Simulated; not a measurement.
## Gradients and hyperfine constants around a point defect in AlN with Ca replacing Al

Defect: Ca replacing Al, neutral cell, 48 atoms; a supercell of AlN (wurtzite type, P6_3mc) built from a structure deposited in the COD, with the ions relaxed around the defect (PBE).

```yaml
crystal:
  lattice:
    - [9.33900, 0.00000, 0.00000]
    - [-3.11300, 5.39187, 0.00000]
    - [0.00000, 0.00000, 9.96200]
  atoms:
    - { symbol: Ca, position: [0.11873, 0.33879, 0.98987] }
    - { symbol: Al, position: [0.11085, 0.33321, 0.49924] }
    - { symbol: Al, position: [0.10511, 0.82926, 0.00543] }
    - { symbol: Al, position: [0.10837, 0.83129, 0.49836] }
    - { symbol: Al, position: [0.44971, 0.33009, 0.00165] }
    - { symbol: Al, position: [0.44699, 0.33462, 0.49910] }
    - { symbol: Al, position: [0.45313, 0.84920, 0.00001] }
    - { symbol: Al, position: [0.44754, 0.83671, 0.49954] }
    - { symbol: Al, position: [0.77799, 0.33249, 0.00064] }
    - { symbol: Al, position: [0.77731, 0.33446, 0.49980] }
    - { symbol: Al, position: [0.77033, 0.82730, 0.99954] }
    - { symbol: Al, position: [0.77600, 0.83019, 0.50024] }
    - { symbol: Al, position: [0.22218, 0.16703, 0.25662] }
    - { symbol: Al, position: [0.22560, 0.16081, 0.74034] }
    - { symbol: Al, position: [0.22251, 0.66671, 0.25610] }
    - { symbol: Al, position: [0.22592, 0.67813, 0.74079] }
    - { symbol: Al, position: [0.55601, 0.16704, 0.24996] }
    - { symbol: Al, position: [0.55844, 0.17015, 0.75019] }
    - { symbol: Al, position: [0.55420, 0.66616, 0.24937] }
    - { symbol: Al, position: [0.55469, 0.66558, 0.74959] }
    - { symbol: Al, position: [0.88834, 0.16544, 0.25449] }
    - { symbol: Al, position: [0.88266, 0.16130, 0.74716] }
    - { symbol: Al, position: [0.88665, 0.66540, 0.25005] }
    - { symbol: Al, position: [0.88824, 0.66613, 0.74967] }
    - { symbol: N, position: [0.11125, 0.33345, 0.21351] }
    - { symbol: N, position: [0.11237, 0.33443, 0.69721] }
    - { symbol: N, position: [0.11058, 0.83321, 0.19419] }
    - { symbol: N, position: [0.10640, 0.82982, 0.68557] }
    - { symbol: N, position: [0.44277, 0.33153, 0.19167] }
    - { symbol: N, position: [0.44804, 0.33532, 0.68795] }
    - { symbol: N, position: [0.44325, 0.83366, 0.19053] }
    - { symbol: N, position: [0.44918, 0.83835, 0.68881] }
    - { symbol: N, position: [0.77826, 0.33270, 0.19167] }
    - { symbol: N, position: [0.77811, 0.33645, 0.68865] }
    - { symbol: N, position: [0.77613, 0.83253, 0.19069] }
    - { symbol: N, position: [0.77571, 0.82814, 0.68967] }
    - { symbol: N, position: [0.22383, 0.16569, 0.44661] }
    - { symbol: N, position: [0.24057, 0.13388, 0.92793] }
    - { symbol: N, position: [0.22428, 0.67050, 0.44648] }
    - { symbol: N, position: [0.24165, 0.72807, 0.92838] }
    - { symbol: N, position: [0.55647, 0.16763, 0.43924] }
    - { symbol: N, position: [0.56266, 0.17693, 0.94046] }
    - { symbol: N, position: [0.55492, 0.66634, 0.43923] }
    - { symbol: N, position: [0.54622, 0.65770, 0.94112] }
    - { symbol: N, position: [0.88634, 0.16399, 0.44597] }
    - { symbol: N, position: [0.85992, 0.14214, 0.93255] }
    - { symbol: N, position: [0.88747, 0.66605, 0.43915] }
    - { symbol: N, position: [0.88781, 0.66684, 0.94195] }
```

Sites (sets of like atoms) are named by element and the number of their first atom in this list.

The defect sits at fractional position (0.1187, 0.3388, 0.9899).

The numbers come from a DFT calculation (PBE, plane waves and PAW, scalar-relativistic, collinear spin, 420 eV cutoff, Γ-centred 3×4×2 k-points, Fermi–Dirac smearing 0.01 eV). Start moments as typed (μB): 1 on each Ca, none on the rest.

Conventions: |V_zz| ≥ |V_yy| ≥ |V_xx|, η = (V_xx − V_yy)/V_zz, C_Q = eQV_zz/h.

Moments used: Q(43Ca) = -40.80 mb; Q(14N) = 20.44 mb; Q(27Al) = 146.6 mb.

A_iso = (2μ₀/3) g_e μB g_N μN ρ_s(0)/(2S h), the Fermi-contact part, from the all-electron spin density at the nucleus; none is given for heavy atoms that carry spin.

The last gradient column comes from a run on the pure host: its own cell of 4 atoms at the same lattice, PBE, 12×12×7 k-points, ions relaxed with PBE. Small differences can come from the two k-meshes. Its pressure is 4 GPa.

Question: List the sites by distance from the defect with their parameters.

Answer: The cell carries 1 unpaired electron (S = 1/2).

```
site  atoms alike  distance (Å)  to the next image (Å)  V_zz (10²¹ V/m²)     η  C_Q (MHz)  V_zz (η) in the pure host  m (μB)   A_iso (MHz)
  Ca            1          0.00                   6.23             -1.25  0.31       1.23             Al 0.48 (0.00)    0.04  -30.5 (43Ca)
 N46            1          2.17                   6.22             -2.07  0.03      -1.02              -0.017 (0.00)    0.02     0.7 (14N)
 N38            1          2.18                   4.53              4.07  0.17       2.01              -0.017 (0.00)    0.31    17.0 (14N)
 N40            1          2.19                   4.53              3.80  0.09       1.88              -0.017 (0.00)    0.31    16.1 (14N)
 N25            1          2.23                   6.61             -2.03  0.08      -1.01              -0.017 (0.00)    0.01     0.1 (14N)
 N26            1          2.92                   6.87              0.57  0.20      0.283              -0.017 (0.00)    0.01     1.1 (14N)
Al22            1          3.08                   6.81              0.51  0.57       1.81                0.48 (0.00)    0.00   -1.4 (27Al)
Al12            1          5.82                   6.00              0.30  0.75       1.06                0.48 (0.00)    0.00   -0.1 (27Al)
 N41            1          6.50                   6.50             -0.16  0.76     -0.080              -0.017 (0.00)    0.00     0.0 (14N)
```

The nearest sites are listed, then the nearest (where missing) and the farthest of each element: 9 of 48 sites, with |V_zz| up to 1.81 on the others.

Against the pure host, among the host's own atoms, the gradient tensor moves most on N38 at 2.18 Å, by 4.06 along its most changed direction (V_zz from -0.017 to 4.07); on N41, the farthest listed (6.50 Å), it moves by 0.15. On Al22 the largest value lies along another axis than in the host, so the two V_zz can't be compared directly.

The impurity has 4 N at 2.17–2.23 Å; also 1 N at 2.92 Å.

The defect repeats with the cell of 48 atoms, so it feels its images. Al12 and N41 lie about as near to a second image as to the first, so V_zz and η there (zeros too) aren't those beside a lone defect. The centre was started off its lattice site, so that it could distort. With a gap of 0.6 eV on this mesh, small gradients can still move by 0.1 × 10²¹ V/m² or more as the k-mesh gets denser. The cell keeps the host's lattice, and with the defect in it the PBE pressure is 8 GPa. The run lost most of its start moments on Ca; a state with other moments may lie lower. Semilocal functionals spread defect spins too far and underestimate core polarisation.

The relaxation (6 steps) took 3.6 min of wall time (13 min of CPU time) and 3 GiB at its peak, on 4 threads of Intel Xeon 6975P-C (Granite Rapids) (x86_64; 16 cores open to the job, memory cap 10.0 GiB, no GPU), a shared host with a load of 0.5 a core.
